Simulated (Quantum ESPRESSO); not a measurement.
A run of Quantum ESPRESSO 7.5 is set up as follows.

Contents of pw.in:

```
&CONTROL
  calculation = 'scf'
  prefix = 'pwscf'
  outdir = './tmp'
  pseudo_dir = './pseudo'
  tprnfor = .true.
  tstress = .true.
  disk_io = 'low'
/
&SYSTEM
  ibrav = 0
  celldm(1) = 8
  nat = 4
  ntyp = 2
  ecutwfc = 45
  ecutrho = 360
  nbnd = 24
  occupations = 'smearing'
  smearing = 'fd'
  degauss = 0.00367493
/
&ELECTRONS
  conv_thr = 8d-10
  electron_maxstep = 120
  mixing_beta = 0.5
/
ATOMIC_SPECIES
La   138.9055 la_pbesol_v1.uspp.F.UPF
N     14.0070 n_pbesol_v1.2.uspp.F.UPF
CELL_PARAMETERS alat
  1.0531644475940   0.0000000000000   0.0000000000000
  0.0000000000000   1.0531644475940   0.0000000000000
  0.0000000000000   0.0000000000000   0.8872521630302
ATOMIC_POSITIONS crystal
La     0.0000000000    0.5000000000    0.7385100000
La     0.5000000000    0.0000000000    0.2614900000
N      0.0000000000    0.0000000000    0.0000000000
N      0.5000000000    0.5000000000    0.0000000000
K_POINTS automatic
8 8 10 1 1 1
```

File gamma.in:

```
&CONTROL
  calculation = 'bands'
  prefix = 'pwscf'
  outdir = './tmp'
  pseudo_dir = './pseudo'
  disk_io = 'low'
  verbosity = 'high'
/
&SYSTEM
  ibrav = 0
  celldm(1) = 8
  nat = 4
  ntyp = 2
  ecutwfc = 45
  ecutrho = 360
  nbnd = 24
  occupations = 'smearing'
  smearing = 'fd'
  degauss = 0.00367493
/
&ELECTRONS
  conv_thr = 1d-08
  electron_maxstep = 120
  mixing_beta = 0.5
  diago_full_acc = .true.
  startingwfc = 'random'
/
ATOMIC_SPECIES
La   138.9055 la_pbesol_v1.uspp.F.UPF
N     14.0070 n_pbesol_v1.2.uspp.F.UPF
CELL_PARAMETERS alat
  1.0531644475940   0.0000000000000   0.0000000000000
  0.0000000000000   1.0531644475940   0.0000000000000
  0.0000000000000   0.0000000000000   0.8872521630302
ATOMIC_POSITIONS crystal
La     0.0000000000    0.5000000000    0.7385100000
La     0.5000000000    0.0000000000    0.2614900000
N      0.0000000000    0.0000000000    0.0000000000
N      0.5000000000    0.5000000000    0.0000000000
K_POINTS crystal
1
0.0 0.0 0.0 1
```

Contents of scf2.in:

```
&CONTROL
  calculation = 'scf'
  prefix = 'pwscf'
  outdir = './tmp'
  pseudo_dir = './pseudo'
  tprnfor = .true.
  tstress = .true.
  disk_io = 'low'
/
&SYSTEM
  ibrav = 0
  celldm(1) = 8
  nat = 4
  ntyp = 2
  ecutwfc = 45
  ecutrho = 360
  nbnd = 24
  occupations = 'fixed'
/
&ELECTRONS
  conv_thr = 1d-13
  electron_maxstep = 120
  mixing_beta = 0.5
  startingpot = 'file'
/
ATOMIC_SPECIES
La   138.9055 la_pbesol_v1.uspp.F.UPF
N     14.0070 n_pbesol_v1.2.uspp.F.UPF
CELL_PARAMETERS alat
  1.0531644475940   0.0000000000000   0.0000000000000
  0.0000000000000   1.0531644475940   0.0000000000000
  0.0000000000000   0.0000000000000   0.8872521630302
ATOMIC_POSITIONS crystal
La     0.0000000000    0.5000000000    0.7385100000
La     0.5000000000    0.0000000000    0.2614900000
N      0.0000000000    0.0000000000    0.0000000000
N      0.5000000000    0.5000000000    0.0000000000
K_POINTS automatic
8 8 10 1 1 1
```

Contents of ph.in:

```
dielectric of LaN
&INPUTPH
  prefix = 'pwscf'
  outdir = './tmp'
  tr2_ph = 1d-18
  fildyn = 'dyn'
  niter_ph = 90
  alpha_mix(1) = 0.7
  epsil = .true.
  trans = .false.
  zeu = .true.
/
0.0000000000 0.0000000000 0.0000000000
```

Potentials or basis: GBRV 1.5 PBEsol.

The run is started by

```bash
$ OMP_NUM_THREADS=1 pw.x -in pw.in > pw.out
$ OMP_NUM_THREADS=1 pw.x -in gamma.in > gamma.out
$ OMP_NUM_THREADS=1 pw.x -in scf2.in > scf2.out
$ OMP_NUM_THREADS=1 ph.x -in ph.in > ph.out
```

(1) Predict the electronic dielectric tensor (diagonal).

(2) Estimate the Born charges (mean of the diagonal).

(3) Estimate the largest force.

(4) What does it give for the pressure?

Results:

(1) 10.76, 10.76, 7.52.

(2) La +4.01; N -4.01 e.

(3) 0.134 eV/Å.

(4) -3.8 GPa.

Caveat: the cell is more than 3 GPa from zero pressure, which shifts response properties.

Time and hardware: the Quantum ESPRESSO run behind this (4 atoms in its input) took 31 min on one thread of Intel Xeon at 2.5 GHz (Skylake/Cascade Lake). The host was shared with other jobs.
